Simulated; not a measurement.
**CaF2 (Pnma), symmetry broken, then relaxed**

The calculation used an electronic-structure code, DFT LDA, scalar-relativistic, plane waves, PAW. Settings: plane waves to 420 eV, k-mesh 4×6×4 (Γ-centred), Gaussian smearing 0.05 eV. No spin polarisation. Energies are free energies at this smearing, counted from the undisturbed cell; pressure is positive in compression.

The starting cell (relaxed at this level; this form isn't the usual structure):

```xyz
12
Lattice="5.7959 0.0000 0.0000 0.0000 3.4786 0.0000 0.0000 0.0000 6.8360" Properties=species:S:1:pos:R:3 pbc="T T T"
Ca    1.4436    0.8696    6.0649
Ca    4.3523    2.6089    0.7711
Ca    4.3415    0.8696    4.1891
Ca    1.4544    2.6089    2.6469
F     2.7658    0.8696    1.1330
F     3.0301    2.6089    5.7030
F     5.6638    0.8696    2.2850
F     0.1321    2.6089    4.5511
F     3.7260    2.6089    2.9187
F     2.0699    0.8696    3.9173
F     0.8280    2.6089    0.4993
F     4.9679    0.8696    6.3367
```

The atoms are displaced (Å, in the unstrained cell):

| atom | ux | uy | uz |
| --- | --- | --- | --- |
| Ca1 | 0.005 | 0.004 | -0.002 |
| Ca2 | 0.003 | 0.011 | 0.002 |
| Ca3 | -0.007 | -0.001 | -0.005 |
| Ca4 | -0.010 | 0.013 | 0.003 |
| F5 | -0.012 | 0.005 | 0.000 |
| F6 | 0.009 | 0.004 | 0.007 |
| F7 | 0.000 | -0.011 | -0.001 |
| F8 | -0.001 | -0.002 | 0.010 |
| F9 | -0.007 | -0.008 | -0.013 |
| F10 | 0.008 | -0.001 | -0.003 |
| F11 | -0.016 | -0.002 | -0.012 |
| F12 | 0.027 | -0.012 | 0.013 |

The cell is strained by (0.0309, -0.0001, -0.0308, -0.0058, 0.0656, 0.0533) (xx, yy, zz, yz, xz, xy; engineering shear). Cell and atoms are then relaxed.

Task: Does the relaxation return to the undisturbed structure?

Result: Yes (up to a choice of domain or origin): same space group and volume, and an energy 0.0 meV/atom from it. The disturbance itself cost 22.4 meV/atom. The final space group reads Pnma (tolerance 0.05 Å) and the volume changes by -0.01 %.

Final structure:

```xyz
12
Lattice="5.7961 0.0003 0.0006 0.0002 3.4784 -0.0019 0.0008 -0.0036 6.8355" Properties=species:S:1:pos:R:3 pbc="T T T"
Ca    1.4443    0.8648    6.0641
Ca    4.3527    2.6103    0.7701
Ca    4.3421    0.8694    4.1889
Ca    1.4550    2.6058    2.6454
F     2.7658    0.8702    1.1329
F     3.0313    2.6050    5.7013
F     5.6643    0.8677    2.2849
F     0.1328    2.6074    4.5493
F     3.7266    2.6079    2.9174
F     2.0704    0.8673    3.9168
F     0.8283    2.6083    0.4979
F     4.9688    0.8669    6.3363
```

The relaxation, step by step (energy from the first step; small jumps at an unchanged geometry come where the plane waves are selected anew for the new cell):

```csv
step,ΔE (meV/atom),largest force component (eV/Å),pressure (GPa)
1,0.0,0.435,1.38
2,-14.8,0.399,0.22
3,-19.9,0.024,-0.10
4,-20.0,0.001,0.01
5,-22.1,0.003,0.26
6,-22.2,0.003,-0.01
7,-22.4,0.003,0.00
8,-22.4,0.000,0.00
9,-22.4,0.000,0.00
```

Cost: 3 runs of about 3.2 core-minutes in all, on Intel Xeon 6975P-C (Granite Rapids) (shared hosts).